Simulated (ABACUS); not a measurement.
Crystal: Rb2PdC2.

```
Pd Rb C
1.0
     5.35810    0.00000    0.00000
    -2.67905    4.64025    0.00000
     0.00000    0.00000    5.28880
Pd Rb C
1 2 2
Direct
  0.00000 0.00000 0.00000
  0.66667 0.33333 0.72250
  0.33333 0.66667 0.27750
  0.00000 0.00000 0.61910
  0.00000 0.00000 0.38090
```

- Program: ABACUS 3.10.1
- Task: single point
- Functional: PBE
- Potentials or basis: PseudoDojo NC SR 0.4.1 PBE standard
- Cutoff: 1116 eV
- Density cutoff: 4463 eV
- Basis: plane waves
- k mesh: 6 × 6 × 5
- Occupations: fermi-dirac, width 0.05 eV
- Spin: no spin polarisation

On this cell: largest force 0.757 eV/Å; band gap on the k mesh 1.99 eV, direct.

The same run follows on a disturbed copy (atoms moved at random, drawn with an rms of 0.05 Å):

```
Pd Rb C
1.0
     5.35810    0.00000    0.00000
    -2.67905    4.64025    0.00000
     0.00000    0.00000    5.28880
Pd Rb C
1 2 2
Direct
  0.00877 0.01182 0.00654
  0.66660 0.34066 0.71567
  0.32889 0.65514 0.27353
  0.00407 0.99995 0.61530
  0.99911 0.99858 0.37457
```

Task: What does the disturbed cell give?

Result: The energy moves by +10.1 meV/atom; largest force 1.252 eV/Å; band gap on the k mesh 1.94 eV, indirect (least direct gap 1.95 eV).

Forces in eV/Å, atoms in the order of the input:
```
Pd  -0.046 -0.353 -1.200
Rb   0.071 -0.064  0.015
Rb  -0.016  0.162  0.033
C   -0.083  0.151  0.246
C    0.073  0.105  0.907
```

Caveats: an odd mesh through Γ misses points on the zone boundary, where band edges often lie.

Cost: of two timed runs behind this (PBE single point; inputs of 5 atoms), the shorter needed 22 s of wall time and the longer 72 s, on 4 MPI ranks of AMD EPYC 9R45 (Zen 5). Launch command: `OMP_NUM_THREADS=1 mpirun -np 4 abacus > log`. The hosts were shared, so the times are rough.
